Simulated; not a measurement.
InPt under changes of volume

One of the cells (18.774 Å³/atom); the others are scaled copies at fixed shape and fractional positions:

```xyz
2
Lattice="1.5824 0.9136 4.3286 -1.5824 0.9136 4.3286 0.0000 -1.8272 4.3286" Properties=species:S:1:pos:R:3 pbc="T T T"
Pt    0.0000    0.0000    0.0000
In    0.0000    0.0000    6.4930
```

The cell comes from a database or a generator and needn't be the stable form of this composition.

- Program: an electronic-structure code
- Functional: PBE
- Potentials or basis: all-electron LAPW, scalar-relativistic
- Cutoff: 273 eV (chosen from the basis error)
- Basis error allowed: 0.0005 eV/atom
- k mesh: 10 × 10 × 10
- Occupations: fermi-dirac, width 0.05 eV
- Spin: no spin polarisation

```tsv
volume (Å³/atom)	energy over the lowest point (meV/atom)	pressure (GPa)
17.648	?	?
18.023	11.21	5.5
18.399	2.16	2.4
18.774	0.00	-0.4
19.150	3.88	-2.8
19.525	13.06	-4.9
19.901	26.88	-6.8
```

What does the run at 17.648 Å³/atom give?

Energy over the lowest point 28.09 meV/atom; pressure 9.1 GPa.

Worked out: A Birch-Murnaghan fit of order 3 (a polynomial in V^(-2/3)) to the other rows has its minimum at 18.71 Å³/atom with B0 = V·E''(V) = 131 GPa and B' = 5.5 at fixed shape and positions, which overstates the stiffness. It gives 28.08 meV/atom at 17.648 Å³/atom, against the run's 28.09, and -dE/dV = 9.0 GPa, against 9.1.

Energies are extrapolated to zero smearing.

Run times: 7 timed runs behind this (PBE single point; inputs of 2 atoms) needed 88 to 96 s of wall time each (median 90 s), on one thread of Arm Neoverse N1. Launch command: `dft run input.yaml --threads 1 --pin off --max-ram 3072MiB --backend cpu --events-out ev --progress --plain --runs-dir out`. The hosts were shared with other jobs. The program was a development build.
